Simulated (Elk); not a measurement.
# Band structure of TbBi

```xyz
2
Lattice="0.0000 3.1400 3.1400 3.1400 0.0000 3.1400 3.1400 3.1400 0.0000" Properties=species:S:1:pos:R:3 pbc="T T T"
Tb    0.0000    0.0000    0.0000
Bi    3.1400    3.1400    3.1400
```

Atom numbers follow the list: Tb1, Bi2.

The conventional cell has a = 6.280 Å, b = 6.280 Å, c = 6.280 Å, α = 90.00°, β = 90.00°, γ = 90.00°. Around Tb (atom 1) lie 6 Bi at 3.14 Å. Around Bi (atom 2) lie 6 Tb at 3.14 Å.

The cell comes from COD entry 9008734, which wasn't checked; take it as a given geometry.

Semilocal functionals without a Hubbard term describe localised f shells poorly; where the shell is localised, the real material differs.

Runs of this kind can end on a higher state of the open shell or of the magnetic order, so this needn't be the ground state of the method.

Spin–orbit coupling is left out, though it moves levels of the heavy atoms by tenths of an eV or more.

Computed with DFT, PBE, all-electron APW+lo, Dirac cores, scalar-relativistic bands (Elk 11.2.3 with local patches).

Numerical set-up: a Γ-centred 9×9×9 k mesh, Fermi–Dirac smearing of 0.0816 eV, R·Kmax = 8 on the mean sphere radius, lmax = 10, spin-polarised from start moments Tb1 up, ending with a cell moment of 5.90 μB; no run of a second program bears this one out, and levels, gaps and moments can depend on Elk's basis and start.

Points in fractions of the reciprocal vectors of this cell: Γ (0, 0, 0), X (0.5, 0, 0.5), U (0.625, 0.25, 0.625), K (0.375, 0.375, 0.75), L (0.5, 0.5, 0.5), W (0.5, 0.25, 0.75). The path joins them by straight lines in the order Γ–X–U–K–Γ–L–W–X; legs that retrace an earlier one aren't tabulated. Energies are in eV from the Fermi level.

**Question.** Is there a gap?

**Answer.** none: bands cross the Fermi level, a metal.

**Question.** List the levels between -5 and 5 eV at the symmetry points.

**Answer.** 
Γ spin-up: -4.20 (×3), -4.18, -4.12 (×3), 1.32 (×3), 1.36 (×3), 2.16, 2.17, 2.78
Γ spin-down: -0.28 (×3), 0.07, 0.17 (×3), 1.78 (×3), 1.93 (×3), 2.84, 2.84, 3.05
X spin-up: -4.18 (×2), -4.16, -4.15 (×2), -4.14 (×2), -2.52, -0.26 (×2), -0.17, 2.97, 3.02, 3.84 (×2), 4.73
X spin-down: -2.32, -0.63 (×2), 0.09, 0.12, 0.13 (×2), 0.16, 0.24, 0.64 (×2), 3.45, 3.80, 4.74 (×2)
U spin-up: -4.18, -4.16, -4.15 (×2), -4.14, -4.14, -4.13, -2.39, -2.32, -0.98, 1.28, 3.37, 3.85, 3.88, 4.54
U spin-down: -2.24, -2.11, -0.95, 0.09 (×2), 0.11, 0.13 (×2), 0.17, 0.31, 1.82, 4.19, 4.56, 4.69
K spin-up: -4.18, -4.15 (×2), -4.15, -4.14, -4.14, -4.13, -2.39, -2.32, -0.98, 1.28, 3.37, 3.85, 3.88, 4.54
K spin-down: -2.24, -2.11, -0.95, 0.09 (×2), 0.11, 0.13 (×2), 0.17, 0.31, 1.82, 4.19, 4.56, 4.69
L spin-up: -4.16, -4.15 (×2), -4.13 (×2), -4.12 (×2), -4.05, -1.56 (×2), 3.08 (×2), 3.26, 3.51
L spin-down: -3.85, -1.31 (×2), 0.08, 0.09 (×2), 0.16 (×2), 0.17 (×2), 3.80, 3.87 (×2), 3.97
W spin-up: -4.17, -4.16 (×2), -4.15 (×3), -4.12, -2.05 (×2), -2.00, 2.64 (×2), 3.10, 3.84, 4.24
W spin-down: -1.90, -1.86 (×2), 0.09 (×2), 0.12 (×2), 0.16, 0.17, 0.22, 3.24 (×2), 3.76, 4.74

The Elk run behind this (2 atoms in its input) needed 4.6 min of wall time on one thread of Arm Neoverse V1. Command: `OMP_NUM_THREADS=1 elk`. The host was shared with other jobs, which can slow a run.
